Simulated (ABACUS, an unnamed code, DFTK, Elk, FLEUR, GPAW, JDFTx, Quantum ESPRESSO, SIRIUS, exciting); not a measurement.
**One calculation of LiCl, 11 ways**

```
CELL_PARAMETERS angstrom
0.00000 2.56477 2.56477
2.56477 0.00000 2.56477
2.56477 2.56477 0.00000
ATOMIC_POSITIONS crystal
Cl 0.50000 0.50000 0.50000
Li 0.00000 0.00000 0.00000
```

Alike in all runs: task equation of state; functional PBE; k mesh 9 × 9 × 9; occupations fermi-dirac, width 0.05 eV; no spin polarisation; no spin-orbit coupling.

```tsv
program and potentials	plane-wave cutoff (eV)	notes	equilibrium volume (Å³/atom)	bulk modulus (GPa)
JDFTx, PseudoDojo-SR-PBE-0.5-standard	1007	-	17.08	31.7
FLEUR, all-electron, FLAPW	-	-	17.08	31.8
SIRIUS, PseudoDojo 0.4.1 PBE standard (scalar relativistic)	1030	-	17.08	31.8
Elk, all-electron APW+lo, large basis	-	-	17.08	31.7
ABACUS, PseudoDojo NC SR 0.4.1 PBE standard, plane waves	1007	-	17.08	31.7
unnamed code, unnamed-code PAW (earlier soft set)	420	-	17.08	31.8
Quantum ESPRESSO, SSSP 1.3 efficiency PBE	748	-	17.07	31.8
GPAW, GPAW PAW data sets (gpaw-data 1.2.1)	800	-	17.14	32.8
DFTK, PseudoDojo SR PBE 0.4.1 standard (PBE)	1007	-	17.08	31.7
unnamed code, all-electron LAPW, scalar-relativistic	-	-	17.08	31.7
exciting, all-electron LAPW+lo, shipped species files, valence relativity zora	-	-	17.09	31.4
```

The equilibrium volume spans 17.07 (Quantum ESPRESSO, SSSP 1.3 efficiency PBE) to 17.14 Å³/atom (GPAW, GPAW PAW data sets (gpaw-data 1.2.1)), with all-electron results at 17.08 to 17.09. The bulk modulus spans 31.4 (exciting, all-electron LAPW+lo, shipped species files, valence relativity zora) to 32.8 GPa (GPAW, GPAW PAW data sets (gpaw-data 1.2.1)), with all-electron results at 31.4 to 31.8.

The functional is the same throughout but for its coding, so the spread measures potentials, basis and numerics; runs on potential files found faulty are left out.

Cost: Of the runs behind this (inputs of 2 atoms): PBE equation of state in the unnamed code (2 runs), 5.9 to 25 s each on one thread. The times give a sense of scale. The hosts were shared with other jobs. The unnamed code was a development build. Quantum ESPRESSO was version 7.5.
